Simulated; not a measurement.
## TlI under changes of volume

One of the cells (36.991 Å³/atom); the others are scaled copies at fixed shape and fractional positions:

```
Tl I
1.0
     4.19800    0.00000    0.00000
     0.00000    4.19800    0.00000
     0.00000    0.00000    4.19800
Tl I
1 1
Direct
  0.00000 0.00000 0.00000
  0.50000 0.50000 0.50000
```

```yaml
Program: an electronic-structure code
Functional: PBEsol
Potentials_or_basis: built-in PAW
Cutoff: "420 eV (not typed: the program's choice for these potentials)"
k_mesh: 6 × 6 × 6
Occupations: fermi-dirac, width 0.05 eV
Spin: no spin polarisation
```

```csv
volume (Å³/atom),energy over the lowest point (meV/atom),pressure (GPa),gap on the mesh (eV)
34.772,0.86,0.4,1.28
35.511,0.00,-0.1,1.37
36.251,1.33,-0.5,1.45
36.991,4.58,-0.9,1.52
37.731,9.51,-1.2,1.59
38.471,?,?,?
39.211,23.59,-1.8,1.71
```

Question: What does the run at 38.471 Å³/atom give?

Answer: Energy over the lowest point 15.90 meV/atom; pressure -1.5 GPa; gap on the mesh 1.65 eV.

Worked out: A Birch-Murnaghan fit of order 3 (a polynomial in V^(-2/3)) to the other rows has its minimum at 35.42 Å³/atom with B0 = V·E''(V) = 23 GPa and B' = 5.3. It gives 15.91 meV/atom at 38.471 Å³/atom, against the run's 15.90, and -dE/dV = -1.5 GPa, against -1.5. A parabola through the other rows of the gap, of slope 3.1 eV per unit of ln V there, gives 1.65 eV, against the run's 1.65.

Energies are extrapolated to zero smearing.

Caveats: spin-orbit coupling is left out, which as a rule narrows the gap of such compounds by several tenths of an eV; the PAW data sets come from PBE, with cores solved anew for the run's functional, which leaves a small shift of forces and pressure.

A mesh can miss the band edges.

Cost: 7 timed runs behind this (PBEsol single point; inputs of 2 atoms) needed 1.8 to 2.4 s of wall time each (median 1.8 s), on 2 threads of Arm Neoverse N1. Launch command: `dft run input.yaml --threads 2 --pin off --max-ram 5632MiB --backend cpu --events-out ev --progress --plain --runs-dir out`. The hosts were shared, and the program was a development build.
